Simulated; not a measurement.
# YCl (R-3m): notebook

The runs below take YCl through single point, equation of state, band structure, with r2SCAN, PBEsol.

All numbers are computed with an electronic-structure code; they aren't measurements. Logs are shortened: lines on timing, memory, paths and dates and some standing lists are left out, and cuts for length are marked.

## 1. The structure

Symmetry: R-3m, No. 166, trigonal system. Conventional cell: a = 3.752 Å, b = 3.752 Å, c = 27.525 Å, α = 90.00°, β = 90.00°, γ = 120.00°. Y (site symmetry 3m) has 3 Cl at 2.75 Å as nearest neighbours. Cl (site symmetry 3m) has 3 Y at 2.75 Å as nearest neighbours.

## 2. Single point, r2SCAN, 26.29 Å³/atom (volume scaled by 0.94)

The input, input.yaml:

```yaml
crystal:
  lattice:
    - [1.8378504779, 1.0610834681, 8.9877025475]
    - [-1.8378504779, 1.0610834681, 8.9877025475]
    - [0.0, -2.1221669363, 8.9877025475]
  atoms:
    - { symbol: "Y", position: [0.78317, 0.78317, 0.78317] }
    - { symbol: "Y", position: [0.21683, 0.21683, 0.21683] }
    - { symbol: Cl, position: [0.6117, 0.6117, 0.6117] }
    - { symbol: Cl, position: [0.3883, 0.3883, 0.3883] }
hamiltonian:
  xc: r2scan
  pseudopotentials: { kind: paw }
kpoints:
  mp_grid: { grid: [8, 8, 8] }
scf:
  occupations: { method: fermi_dirac, width: 0.05 }
output:
  forces: true
  stress: true
  eigenvalues: true
```

Potentials or basis: built-in PAW.

The run is started by

```console
> dft run input.yaml --threads 2 --pin off --max-ram 5632MiB --backend cpu --events-out ev --progress --plain --runs-dir out
```

Standard output:

```text
Warning: RAYON_NUM_THREADS=2 ignored (pool sized by the plan → 2); use --threads N
basis.fft_grid_basis auto: the FFT boxes are laid along the combinations [[1, 0, -1], [0, 1, -1], [0, 0, 1]] of the cell's own vectors, 3.676, 3.676 and 9.235 Å long. The dense box has 27×27×72 points. Along the cell's own vectors, as sized, it would have 72×72×72, 7.11 times as many. Of the 12 symmetry operations that the crystal satisfies within crystal.symmetry.tolerance (time reversal apart; of a slab, those that keep its plane) the dense box along the cell's own vectors carries 12, and the one as laid loses 8 of those. basis.fft_grid_basis: typed keeps the cell's own vectors: state it where this run's energies or levels are differenced outside the engine with another run's, or held beside a run that keeps those vectors.
Engine: dft, aarch64-unknown-linux-gnu
Pseudopotentials: kind: paw
Pseudopotential: Y, paw, valence charge 11, recommended cutoff 500 eV (meta_gga), Y.paw
Pseudopotential: Cl, paw, valence charge 7, recommended cutoff 500 eV (meta_gga), Cl.paw
Functional definition: r2SCAN
  parameter k0 = 0.174
  parameter k1 = 0.065
  parameter a1 = 4.9479
  exchange = r2scan_x(k0 = k0, k1 = k1, a1 = a1)
  correlation = r2scan_c
Crystal: 4 atoms, lattice volume = 105.162 Å³
Basis set: ecut = 500 eV, 2715 PW (Γ), FFT grids on a1−a3, a2−a3, a3, exchange–correlation on 108×108×288 points (64 copies of the dense FFT grid, shifted against one another)
Bands: 22, of which v1, the nominal top of the filled ones, is band 18 counted from 1 (17 counted from 0)
Symmetry: 12 space group operations
Space group: R-3m (ITA 166), of the structure as read, at distance tolerance 4.7e-5 Å
k-points: 65 of 512
Non-local potential: Y, projectors of the file, l = 0: 3, l = 1: 2, l = 2: 2, l = 3: 1
Non-local potential: Cl, projectors of the file, l = 0: 2, l = 1: 2, l = 2: 2
PAW form: soft (Blöchl's): semilocal exchange-correlation on the pseudo side does not see the compensation charge
PAW frozen core: Y, regenerated for the run's functional (the file was generated under x = pbe(κ = 0.804, μ = 0.2195149727645171), c = pbe(β = 0.06672455060314922))
PAW frozen core: Cl, regenerated for the run's functional (the file was generated under x = pbe(κ = 0.804, μ = 0.2195149727645171), c = pbe(β = 0.06672455060314922))
PAW one-centre angular grid: Y, 590 points (default); XC on 160 Gauss nodes
PAW one-centre angular grid: Cl, 302 points (default); XC on 160 Gauss nodes
Initial density: superposition of atomic densities (neutral atoms: chi_scale 0, normalization atom), corrected by the library's trained network
Initial wavefunctions: pseudopotential atomic-orbital guess
Functional: x = r2scan, c = r2scan; τ floored in thin density (d = 2e-4 eV/Å³)
SCF iter   1: F=—  HF=-9893.078316 eV  |F-HF|=—  |Δ(HF+E_count)|=         —  Δρ=5.23e-3  dr2=2.58e-2  dr2_τ=2.12e-2  ethr=1.77e-3  ⟨swp⟩=5.9  Hψ=6358  notcnv=0
preconditioner: auto → LDOS  [metal: Δε(μ)=0.001 eV  Ē_g=6.447 eV  σ=0.050 eV  W_gap=0.01  n_scr=24 (ndim 8)  ℏωp=14.5 eV  f_vac=0.031  D(μ)=9.79/eV (n_scr^D=130)  β→1.0]
SCF iter   2: F=—  HF=-9893.170607 eV  |F-HF|=—  |Δ(HF+E_count)|=   9.23e-2  Δρ=1.76e-3  dr2=5.65e-3  dr2_τ=4.94e-4  ethr=7.17e-5  ⟨swp⟩=2.5  Hψ=3296  notcnv=0
SCF iter   3: F=—  HF=-9893.170662 eV  |F-HF|=—  |Δ(HF+E_count)|=   5.47e-5  Δρ=7.30e-4  dr2=1.77e-3  dr2_τ=6.66e-5  ethr=1.57e-5  ⟨swp⟩=2.2  Hψ=2198  notcnv=0
SCF iter   4: F=—  HF=-9893.170558 eV  |F-HF|=—  |Δ(HF+E_count)|=   1.04e-4  Δρ=3.67e-4  dr2=3.02e-4  dr2_τ=9.73e-6  ethr=4.91e-6  ⟨swp⟩=2.0  Hψ=1973  notcnv=0
SCF iter   5: F=—  HF=-9893.170540 eV  |F-HF|=—  |Δ(HF+E_count)|=   1.76e-5  Δρ=1.84e-4  dr2=9.68e-5  dr2_τ=2.54e-6  ethr=8.40e-7  ⟨swp⟩=2.0  Hψ=2103  notcnv=0
SCF iter   6: F=—  HF=-9893.170554 eV  |F-HF|=—  |Δ(HF+E_count)|=   1.41e-5  Δρ=5.75e-5  dr2=9.21e-6  dr2_τ=5.37e-8  ethr=2.69e-7  ⟨swp⟩=2.0  Hψ=1968  notcnv=0
SCF iter   7: F=—  HF=-9893.170556 eV  |F-HF|=—  |Δ(HF+E_count)|=   1.21e-6  Δρ=1.51e-5  dr2=2.77e-7  dr2_τ=8.02e-9  ethr=2.56e-8  ⟨swp⟩=2.1  Hψ=2010  notcnv=0
SCF iter   8: F=-9893.170556 eV  HF=-9893.170556 eV  |F-HF|=3.25e-9  |Δ(HF+E_count)|=   2.81e-7  Δρ=4.77e-6  dr2=2.32e-8  dr2_τ=2.86e-9  ethr=2.78e-10  ⟨swp⟩=6.9  Hψ=6594  notcnv=0
SCF 1 converged in 8 iterations: F = -9893.170556 eV  dr2 = 2.32e-8
SCF converged after 8 iterations
Free energy (F): -9893.170556 eV
Harris-Foulkes:  -9893.170556 eV  (|F-HF|=3.25e-9)
Internal energy: -9893.095743 eV  (E = F + TS)
E sigma→0 (E₀):  -9893.133149 eV
Entropy (-TS):   -0.074813 eV (-18.703 meV/atom)
Fermi energy:    8.243535 eV
--- Per-component energies (eV) ---
  E_band       = -300.209973
  E_kinetic    = 936.779981
  E_local      = -1864.003195  (includes V_loc(G=0)·N_el)
  E_nonlocal   = 155.988692
  E_hartree    = 619.500285
  E_xc         = -546.608207
  E_vxc        = -716.231932  (∫ρ·V_xc dr)
  E_paw        = -7016.482245  (= ΣΔE_a)
  E_vpaw       = -89.832793  (= ΣTr[D̂ρ^β])
  E_aug_tail   = 0.000080  (compensation charges beyond the density's cutoff)
  E_vtau       = 38.089494  (kinetic-family band-sum trace: ∫τ·v_τ [+ j·A + Jᵃ·Aᵃ] dr)
  E_ewald      = -2177.690414
  E_core_change = -0.580721  (= ΣΔE_core)
  E_smearing   = -0.074813  (= −TS)
  E_closure    = -0.000000  (closes the sum)
  Σ components = -9893.170556   (vs F -9893.170556, Δ=0.00e0)
--- Forces (eV/Å), atoms counted from 1 ---
  atom   1  Y      0.00000000    -0.00000000     0.01381678
  atom   2  Y      0.00000000     0.00000000    -0.01381678
  atom   3  Cl     0.00000000    -0.00000000     0.59937348
  atom   4  Cl     0.00000000     0.00000000    -0.59937348
  max |Σ_I F_I| component: 0.00e0 eV/Å
--- Stress (GPa, compression-positive) ---
        4.511797       0.000000       0.000000
        0.000000       4.511797      -0.000000
        0.000000      -0.000000       6.607946
  P = ⅓ Tr σ = 5.2105 GPa (52.105 kbar)
--- Band table (eV; the first three rows and the last of 65) ---
  k-point 0: bands = ["-35.9357", "-35.8797", "-15.5723", "-15.2035", "-15.1407", "-15.1407", "-15.0738", "-15.0738", "-9.5027", "-9.2525", "1.7148", "2.8686", "3.4564", "3.4564", "3.5871", "3.5871", "6.0890", "8.3293", "10.2661", "10.2661", "10.5785", "10.8855"]
  k-point 1: bands = ["-35.9285", "-35.8762", "-15.5413", "-15.2827", "-15.1581", "-15.1514", "-15.1129", "-15.0833", "-9.4492", "-9.2253", "1.8576", "2.9289", "3.1758", "3.2384", "3.4015", "3.5536", "6.3484", "8.2385", "9.7264", "10.3545", "10.6315", "11.0025"]
  k-point 2: bands = ["-35.9103", "-35.8686", "-15.4793", "-15.4206", "-15.3086", "-15.1985", "-15.1076", "-15.1058", "-9.3240", "-9.1632", "2.0890", "2.5570", "2.6899", "3.0825", "3.2798", "3.4559", "6.7866", "8.1383", "8.9003", "10.2655", "10.6520", "11.4614"]
  k-point 64: bands = ["-35.9357", "-35.8796", "-15.5698", "-15.2065", "-15.1406", "-15.1406", "-15.0738", "-15.0738", "-9.4668", "-9.2892", "1.8892", "2.5815", "3.4866", "3.4866", "3.5557", "3.5557", "6.4634", "8.0312", "10.2204", "10.2204", "10.4636", "10.9499"]
```

Run time: 11 s. Hardware: 2 threads of Arm Neoverse V1, shared host; peak memory 0.67 GiB.

Results:

```yaml
Free_energy: -9893.1706 eV
Pressure: 5.2 GPa
Largest_force: 0.599 eV/Å
Band_gap_on_the_k_mesh: none (metal or under the smearing width)
```

Caveat: the PAW data sets come from PBE, with cores solved anew for the run's functional, which leaves a small shift of forces and pressure.

## 3. Single point, r2SCAN, 26.85 Å³/atom (volume scaled by 0.96)

Changes to input.yaml since step 2:

```diff
@@ -2,5 +2,5 @@
   lattice:
-    - [1.8378504779, 1.0610834681, 8.9877025475]
-    - [-1.8378504779, 1.0610834681, 8.9877025475]
-    - [0.0, -2.1221669363, 8.9877025475]
+    - [1.8507935133, 1.0685561331, 9.0509983128]
+    - [-1.8507935133, 1.0685561331, 9.0509983128]
+    - [0.0, -2.1371122663, 9.0509983128]
   atoms:
```

Potentials or basis: built-in PAW.

The run is started by

```console
> dft run input.yaml --threads 2 --pin off --max-ram 5632MiB --backend cpu --events-out ev --progress --plain --runs-dir out
```

It took 12 s on 2 threads of Arm Neoverse V1, shared host; peak memory 0.67 GiB.

It converged, with:

```yaml
Free_energy: -9893.2340 eV
Pressure: 3.9 GPa
Largest_force: 0.428 eV/Å
Band_gap_on_the_k_mesh: none (metal or under the smearing width)
```

Caveat: the PAW data sets come from PBE, with cores solved anew for the run's functional, which leaves a small shift of forces and pressure.

## 4. Single point, r2SCAN, 27.41 Å³/atom (volume scaled by 0.98)

Changes to input.yaml since step 3:

```diff
@@ -2,5 +2,5 @@
   lattice:
-    - [1.8507935133, 1.0685561331, 9.0509983128]
-    - [-1.8507935133, 1.0685561331, 9.0509983128]
-    - [0.0, -2.1371122663, 9.0509983128]
+    - [1.8635580099, 1.0759257186, 9.1134209634]
+    - [-1.8635580099, 1.0759257186, 9.1134209634]
+    - [0.0, -2.1518514373, 9.1134209634]
   atoms:
```

The run is started by

```console
> dft run input.yaml --threads 2 --pin off --max-ram 5632MiB --backend cpu --events-out ev --progress --plain --runs-dir out
```

Wall time 12 s (2 threads of Arm Neoverse V1, shared host); peak memory 0.72 GiB.

It converged, with:

- Free energy: -9893.2797 eV
- Pressure: 2.7 GPa
- Largest force: 0.270 eV/Å
- Band gap on the k mesh: none (metal or under the smearing width)

Caveat: the PAW data sets come from PBE, with cores solved anew for the run's functional, which leaves a small shift of forces and pressure.

## 5. Single point, r2SCAN, 27.97 Å³/atom

Changes to input.yaml since step 4:

```diff
@@ -2,5 +2,5 @@
   lattice:
-    - [1.8635580099, 1.0759257186, 9.1134209634]
-    - [-1.8635580099, 1.0759257186, 9.1134209634]
-    - [0.0, -2.1518514373, 9.1134209634]
+    - [1.87615, 1.0831957075, 9.175]
+    - [-1.87615, 1.0831957075, 9.175]
+    - [0.0, -2.1663914151, 9.175]
   atoms:
@@ -21 +21,5 @@
   eigenvalues: true
+  write_density: true
+  write_potential: true
+  elf: true
+  volumetric_format: npy
```

The run is started by

```console
> dft run input.yaml --threads 2 --pin off --max-ram 5632MiB --backend cpu --events-out ev --progress --plain --runs-dir out
```

Run time: 18 s. Hardware: 2 threads of Arm Neoverse V1, shared host; peak memory 0.73 GiB.

Results (log left out):

```yaml
Free_energy: -9893.3092 eV
Pressure: 1.6 GPa
Largest_force: 0.201 eV/Å
Band_gap_on_the_k_mesh: none (metal or under the smearing width)
```

Caveat: the PAW data sets come from PBE, with cores solved anew for the run's functional, which leaves a small shift of forces and pressure.

## 6. Single point, r2SCAN, 28.53 Å³/atom (volume scaled by 1.02)

Changes to input.yaml since step 5:

```diff
@@ -2,5 +2,5 @@
   lattice:
-    - [1.87615, 1.0831957075, 9.175]
-    - [-1.87615, 1.0831957075, 9.175]
-    - [0.0, -2.1663914151, 9.175]
+    - [1.8885751965, 1.0903693981, 9.2357633602]
+    - [-1.8885751965, 1.0903693981, 9.2357633602]
+    - [0.0, -2.1807387962, 9.2357633602]
   atoms:
```

Potentials or basis: built-in PAW.

The run is started by

```console
> dft run input.yaml --threads 2 --pin off --max-ram 5632MiB --backend cpu --events-out ev --progress --plain --runs-dir out
```

Wall time 18 s (2 threads of Arm Neoverse V1, shared host); peak memory 0.73 GiB.

The run converged. Its results:

```yaml
Free_energy: -9893.3237 eV
Pressure: 0.5 GPa
Largest_force: 0.248 eV/Å
Band_gap_on_the_k_mesh: none (metal or under the smearing width)
```

Caveat: the PAW data sets come from PBE, with cores solved anew for the run's functional, which leaves a small shift of forces and pressure.

## 7. Single point, r2SCAN, 29.09 Å³/atom (volume scaled by 1.04)

Changes to input.yaml since step 6:

```diff
@@ -2,5 +2,5 @@
   lattice:
-    - [1.8885751965, 1.0903693981, 9.2357633602]
-    - [-1.8885751965, 1.0903693981, 9.2357633602]
-    - [0.0, -2.1807387962, 9.2357633602]
+    - [1.9008390155, 1.0974499172, 9.2957375301]
+    - [-1.9008390155, 1.0974499172, 9.2957375301]
+    - [0.0, -2.1948998346, 9.2957375301]
   atoms:
@@ -21,5 +21 @@
   eigenvalues: true
-  write_density: true
-  write_potential: true
-  elf: true
-  volumetric_format: npy
```

The run is started by

```console
> dft run input.yaml --threads 2 --pin off --max-ram 5632MiB --backend cpu --events-out ev --progress --plain --runs-dir out
```

It took 14 s on 2 threads of Arm Neoverse V1, shared host; peak memory 0.73 GiB.

Results (log left out):

```
Free energy            : -9893.3246 eV
Pressure               : -0.4 GPa
Largest force          : 0.287 eV/Å
Band gap on the k mesh : none (metal or under the smearing width)
```

Caveat: the PAW data sets come from PBE, with cores solved anew for the run's functional, which leaves a small shift of forces and pressure.

## 8. Single point, r2SCAN, 29.65 Å³/atom (volume scaled by 1.06)

Changes to input.yaml since step 7:

```diff
@@ -2,5 +2,5 @@
   lattice:
-    - [1.9008390155, 1.0974499172, 9.2957375301]
-    - [-1.9008390155, 1.0974499172, 9.2957375301]
-    - [0.0, -2.1948998346, 9.2957375301]
+    - [1.9129465968, 1.1044402326, 9.3549476457]
+    - [-1.9129465968, 1.1044402326, 9.3549476457]
+    - [0.0, -2.2088804652, 9.3549476457]
   atoms:
@@ -21 +21,5 @@
   eigenvalues: true
+  write_density: true
+  write_potential: true
+  elf: true
+  volumetric_format: npy
```

The run is started by

```console
> dft run input.yaml --threads 2 --pin off --max-ram 5632MiB --backend cpu --events-out ev --progress --plain --runs-dir out
```

Run time: 19 s. Hardware: 2 threads of Arm Neoverse V1, shared host; peak memory 0.73 GiB.

Results (log left out):

* Free energy: -9893.3130 eV
* Pressure: -1.3 GPa
* Largest force: 0.319 eV/Å
* Band gap on the k mesh: none (metal or under the smearing width)

Caveat: the PAW data sets come from PBE, with cores solved anew for the run's functional, which leaves a small shift of forces and pressure.

## 9. Equation of state, r2SCAN

Potentials or basis: built-in PAW.

This step only gathers the single runs of the series.

Results:

```
Equilibrium volume                        : 28.84 Å³/atom
Bulk modulus at fixed shape and positions : 48 GPa
Pressure derivative of the bulk modulus   : 3.5
```

Energy against volume, from the lowest point:
```csv
volume (Å³/atom),energy (meV/atom)
26.291,38.51
26.850,22.65
27.409,11.22
27.969,3.86
28.528,0.22
29.087,0.00
29.647,2.90
```

Caveat: the cell was scaled at fixed shape and fractional positions, which overstates the stiffness of a crystal with free parameters, most of all of layers and chains; the PAW data sets were made with another functional, which shifts forces and pressure a little.

(Continued in part 2 of 2.)
